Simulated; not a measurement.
## Is this CaMnBi2 result the lowest state?

The cell (8 atoms) is CaMnBi2 as a measured crystal structure (space group P4/nmm). Source: COD entry 7221108, which need not be the ambient phase.

Level of theory: DFT, PBE, PAW, plane waves, scalar-relativistic in a development build ahead of 0.2.0.

```yaml
crystal:
  lattice:
    - [4.5, 0.0, 0.0]
    - [0.0, 4.5, 0.0]
    - [0.0, 0.0, 11.08]
  atoms:
    - { symbol: Ca, position: [0.0, 0.5, 0.724] }
    - { symbol: Ca, position: [0.5, 0.0, 0.276] }
    - { symbol: Mn, position: [0.0, 0.0, 0.0], spin: 4.5 }
    - { symbol: Mn, position: [0.5, 0.5, 0.0], spin: -4.5 }
    - { symbol: Bi, position: [0.0, 0.0, 0.5] }
    - { symbol: Bi, position: [0.5, 0.5, 0.5] }
    - { symbol: Bi, position: [0.0, 0.5, 0.1615] }
    - { symbol: Bi, position: [0.5, 0.0, 0.8385] }
  symmetry: { detect: false, time_reversal: true }
magnetization:
  spin_polarized: true
hamiltonian:
  xc: pbe
  pseudopotentials: { kind: paw }
basis:
  ecutwfc: 420
kpoints:
  mp_grid: { grid: [6, 6, 3] }
scf:
  occupations: { method: fermi_dirac, width: 0.1 }
  lower_state_search: "off"
output:
  forces: true
  stress: true
```

It took 120 s on 2 threads of Arm Neoverse V2 (shared host), peak memory 1.4 GiB.

The end of the output:

```
SCF converged after 14 iterations
an eigenvalue changed by more than its tolerance at an iteration that met the thresholds in force, so the SCF went on 1 time: the last check found none over its tolerance
Magnetization: 0.0000 μB (55.0000 up, 55.0000 down)
Absolute magnetization: 8.6487 μB (∫|ρ↑−ρ↓|, with the PAW one-centre terms)
Spin contamination: 4.3158 ħ² per cell (⟨S²⟩ above its minimum at these occupations)
Per-site moments (μB) at R_I (Å): [(-9.9735e-8, 1.3818), (-9.9412e-8, 1.3818), (3.9408, 1.1858), (-3.9408, 1.1858), (-0.0086, 1.3125), (0.0086, 1.3125), (-3.8739e-7, 1.1858), (-3.8680e-7, 1.1858)]
Free energy (F): -61019.893450 eV
Harris-Foulkes:  -61019.893450 eV  (|F-HF|=5.51e-9)
Internal energy: -61019.819327 eV  (E = F + TS)
E sigma→0 (E₀):  -61019.856388 eV
Entropy (-TS):   -0.074123 eV (-9.265 meV/atom)
Fermi energy:    10.101204 eV
--- Forces (eV/Å), atoms counted from 1 ---
  atom   1  Ca    -0.00000000     0.00000001     0.44350884
  atom   2  Ca     0.00000000    -0.00000000    -0.44350882
  atom   3  Mn     0.00000001     0.00000001    -0.00000003
  atom   4  Mn     0.00000001     0.00000001    -0.00000002
  atom   5  Bi     0.00000000    -0.00000000     0.00000003
  atom   6  Bi     0.00000000     0.00000000     0.00000003
  atom   7  Bi    -0.00000000     0.00000000    -0.25455458
  atom   8  Bi     0.00000000    -0.00000000     0.25455455
--- Stress (GPa, compression-positive) ---
       -0.125781      -0.000000      -0.000000
       -0.000000      -0.125781      -0.000000
       -0.000000      -0.000000      -0.030267
  P = ⅓ Tr σ = -0.0939 GPa (-0.939 kbar)
```

Site moments are taken inside atomic spheres and don't add up to the total.

Has the SCF ended in the lowest solution? If not, by how much is it too high?

None of the other runs went lower. It is the lowest of 3 states reached by 11 converged runs, and the next lies 57.8 meV/atom higher (ferromagnetic, site moments Mn3 3.92, Mn4 3.92 μB, total 8.04 μB per cell, no gap on the k-mesh). That doesn't prove a ground state. Orders that need a larger cell or non-collinear spins weren't tried.
